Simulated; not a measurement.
# SnSb: the cost of one run

Computed with an electronic-structure code (DFT PBE, scalar-relativistic, plane waves, PAW, unless a step's input says otherwise).

3 further runs of the same task are left out: 3 set aside as unsound or not needed.

### 1 Starting point

Symmetry: Fm-3m, No. 225, cubic system. Conventional cell: a = 6.196 Å, b = 6.196 Å, c = 6.196 Å, α = 90.00°, β = 90.00°, γ = 90.00°. Sn (site symmetry m-3m) is surrounded by 6 Sb at 3.10 Å. Sb (site symmetry m-3m) is surrounded by 6 Sn at 3.10 Å.

As a file:

```cif
data_structure
_symmetry_space_group_name_H-M 'P 1'
_symmetry_Int_Tables_number 1
_cell_length_a 4.3810
_cell_length_b 4.3810
_cell_length_c 4.3810
_cell_angle_alpha 60.000
_cell_angle_beta 60.000
_cell_angle_gamma 60.000
_cell_volume 59.46
loop_
_atom_site_label
_atom_site_type_symbol
_atom_site_fract_x
_atom_site_fract_y
_atom_site_fract_z
_atom_site_occupancy
Sn1 Sn 0.00000 0.00000 0.00000 1
Sb1 Sb 0.50000 0.50000 0.50000 1
```


### 2 Relaxing with r2SCAN

Contents of input.yaml:

```yaml
crystal:
  lattice:
    - [0.0, 3.0978457989, 3.0978457989]
    - [3.0978457989, 0.0, 3.0978457989]
    - [3.0978457989, 3.0978457989, 0.0]
  atoms:
    - { symbol: Sn, position: [0.0, 0.0, 0.0] }
    - { symbol: Sb, position: [0.5, 0.5, 0.5] }
basis:
  ecutwfc: 500
kpoints:
  mp_grid: { grid: [12, 12, 12] }
hamiltonian:
  xc: r2scan
scf:
  occupations: { method: fermi_dirac, width: 0.15 }
output:
  forces: true
  stress: true
  eigenvalues: true
relax:
  adjacent_minimum: "off"
  f_tol: 0.001
  max_steps: 60
  cell: { stress_tol: 0.01 }
```

Started as:

```sh
> dft run input.yaml --threads 1 --pin off --max-ram 3072MiB --backend cpu --events-out ev --progress --plain --runs-dir out
```

Q: Estimate wall time and peak memory on 1 thread of Intel Xeon Platinum 8488C (Sapphire Rapids), shared host.

About 42 s, with a peak of 0.62 GiB.
